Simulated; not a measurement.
# BiSe: a single-point run

Wanted: field gradients for BiSe.

Computed with an electronic-structure code (DFT, PBE, plane-wave PAW, default files, scalar-relativistic, unless a step's input says otherwise).

## Step 1: Starting point

It takes space group Fm-3m (No. 225, cubic). The conventional cell has a = 5.990 Å, b = 5.990 Å, c = 5.990 Å, α = 90.00°, β = 90.00°, γ = 90.00°. Bi (site symmetry m-3m) is surrounded by 6 Se at 3.00 Å. Se (site symmetry m-3m) is surrounded by 6 Bi at 3.00 Å.

Coordinates:

```cif
data_structure
_symmetry_space_group_name_H-M 'P 1'
_symmetry_Int_Tables_number 1
_cell_length_a 4.2356
_cell_length_b 4.2356
_cell_length_c 4.2356
_cell_angle_alpha 60.000
_cell_angle_beta 60.000
_cell_angle_gamma 60.000
_cell_volume 53.73
loop_
_atom_site_label
_atom_site_type_symbol
_atom_site_fract_x
_atom_site_fract_y
_atom_site_fract_z
_atom_site_occupancy
Bi1 Bi 0.00000 0.00000 0.00000 1
Se1 Se 0.50000 0.50000 0.50000 1
```

## Step 2: The run

The input, input.yaml:

```yaml
crystal:
  lattice:
    - [0.0, 2.995, 2.995]
    - [2.995, 0.0, 2.995]
    - [2.995, 2.995, 0.0]
  atoms:
    - { symbol: Bi, position: [0.0, 0.0, 0.0] }
    - { symbol: Se, position: [0.5, 0.5, 0.5] }
kpoints:
  mp_grid: { grid: [13, 13, 13] }
scf:
  occupations: { method: fermi_dirac, width: 5.0 }
  max_iter: 60
hamiltonian:
  xc: pbe
  pseudopotentials: { kind: paw }
output:
  forces: true
  stress: true
  populations: true
  efg: { quadrupole_moments_barn: { Bi: -0.516 }, contact_densities: true }
```

Launch:

```sh
> dft run input.yaml --threads 1 --pin off --max-ram 3072MiB --backend cpu --events-out ev --progress --plain --runs-dir out
```

**Question.** How will this run end, and is anything wrong with its input?

The program finished normally, with warnings (gradients without spin orbit). It gives a pressure of 64 GPa, which is large; a structure far from rest gives such values too, whatever the setting.

Look at the input: scf.occupations.width is 5.0. Occupations are smeared over electronvolts, wider than many features of the bands. A Fermi-Dirac width of 5 eV is an electron temperature of 58000 K.

The test: set scf.occupations.width to 0.02.

Of two timed runs behind this (inputs of 2 atoms), the shorter took 4.7 s of wall time and the longer 19 s, on one thread of Intel Xeon 6975P-C (Granite Rapids). The hosts were shared, and the program was a development build.
